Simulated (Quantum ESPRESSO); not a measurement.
ZrSeS:

```xyz
3
Lattice="3.7500 0.0000 0.0000 -1.8750 3.2476 0.0000 0.0000 0.0000 6.2348" Properties=species:S:1:pos:R:3 pbc="T T T"
Zr    0.0000    0.0000    0.0780
Se    1.8750    1.0825    4.6972
S     0.0000    2.1651    1.4596
```

The cell comes from a database or a generator and needn't be the stable form of this composition.

Base run:

| Item | Value |
| --- | --- |
| Program | Quantum ESPRESSO 7.5 |
| Functional | LDA |
| Potentials or basis | GBRV 1.5 LDA |
| Cutoff | 612 eV |
| Density cutoff | 4898 eV |
| k mesh | 8 × 8 × 5 |
| Occupations | fermi-dirac, width 0.05 eV |
| Spin | no spin polarisation |

Its results: band gap on the k mesh 0.61 eV, indirect (least direct gap 1.18 eV); pressure -4.4 GPa; largest force 0.328 eV/Å.

Problem. The run is repeated on the same cell with these changes: functional from LDA to PBEsol; potentials or basis from GBRV 1.5 LDA to GBRV 1.5 PBEsol. What comes out?

Solution. Band gap on the k mesh 0.65 eV, indirect (least direct gap 1.22 eV); pressure -2.5 GPa; largest force 0.184 eV/Å.

Caveats: this functional lacks dispersion, which binds the layers, so the pressure and a relaxed spacing across them are unreliable (some runs).

Not every run made on this cell is shown here.

Wall times with 3 atoms in the input: PBEsol band structure, 68 s; LDA band structure, 75 s. They ran on 2 MPI ranks of Arm Neoverse V2. This isn't a like-for-like benchmark. The hosts were shared, so the times are rough.
